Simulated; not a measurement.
CsCdBr3 (started from an entry of an open crystallographic database), relaxed with r2SCAN. It is hexagonal, P6_3/mmc (No. 194); conventional cell a = 7.766 Å, c = 6.764 Å, 35.33 Å³ an atom. Around Cs lie 12 Br at 3.88–4.07 Å; around Cd lie 6 Br at 2.79 Å; around Br lie 2 Cd at 2.79 Å and 4 Cs at 3.88–4.07 Å.

```
Cs Cd Br
1.0
     7.76606    0.00000    0.00000
    -3.88303    6.72560    0.00000
     0.00000    0.00000    6.76445
Cs Cd Br
2 2 6
Direct
  0.66667 0.33333 0.25000
  0.33333 0.66667 0.75000
  0.00000 0.00000 0.00000
  0.00000 0.00000 0.50000
  0.16482 0.83518 0.25000
  0.32964 0.16482 0.75000
  0.16482 0.32964 0.25000
  0.83518 0.16482 0.75000
  0.67036 0.83518 0.25000
  0.83518 0.67036 0.75000
```

4 runs of the program on this cell differ in the functional (and in the settings that go with it). Levels are in eV from each run's valence top; v1 is the last filled band, c1 the first empty one.

Run A, mean stress +0.1 GPa (compression positive):
```tsv
point	v5	v3	v1	c1	c2	c3
Γ	-0.45	-0.23	0.00	5.18	5.90	7.51
M	-0.63	-0.56	-0.03	6.10	6.43	7.76
K	-0.62	-0.51	-0.49	6.10	6.64	8.33
```

Run B, mean stress +0.2 GPa (compression positive):
```tsv
point	v5	v3	v1	c1	c2	c3
Γ	-0.44	-0.22	0.00	4.83	5.53	7.16
M	-0.62	-0.55	-0.02	5.73	6.07	7.41
K	-0.61	-0.51	-0.49	5.73	6.27	7.98
```

Run C, mean stress -2.3 GPa (compression positive):
```tsv
point	v5	v3	v1	c1	c2	c3
Γ	-0.41	-0.15	0.00	2.66	3.35	5.04
M	-0.60	-0.51	-0.01	3.52	3.88	5.21
K	-0.52	-0.48	-0.47	3.52	4.06	5.76
```

Run D, mean stress +0.3 GPa (compression positive):
```tsv
point	v5	v3	v1	c1	c2	c3
Γ	-0.44	-0.21	0.00	4.14	4.80	6.45
M	-0.61	-0.54	-0.02	5.00	5.34	6.70
K	-0.59	-0.50	-0.48	5.00	5.54	7.26
```

**Question.** Match the runs to LDA, HSE06, DDH-PBE0, PBE0.

**Answer.** A is DDH-PBE0, B is PBE0, C is LDA, D is HSE06. In order of the gap: LDA 2.66, HSE06 4.14, PBE0 4.83, DDH-PBE0 5.18 eV.

Calculated for a static, non-magnetic cell.

Spin-orbit coupling is left out.

The stress of a hybrid is loosely converged in these runs.

The meshes of the hybrids are coarse, so their gaps aren't converged to the digits shown.

Cost: 8 timed runs behind this (inputs of 10 atoms) needed 6.9 s to 3.6 min of wall time each (median 79 s), on 4 threads of Intel Xeon 6975P-C (Granite Rapids). Of these: LDA single point, 6.9 s; PBE band structure, 12 s; PBE relaxation, 26 s; r2SCAN relaxation, 49 s; PBE0 single point, 1.8 min; HSE06 single point, 1.8 min. Launch command: `dft run input.yaml --threads 4 --pin off --max-ram 7372MiB --backend cpu --events-out ev --progress --plain --runs-dir out`. The times give a sense of scale, and aren't a controlled comparison. The hosts were shared, and the program was a development build.
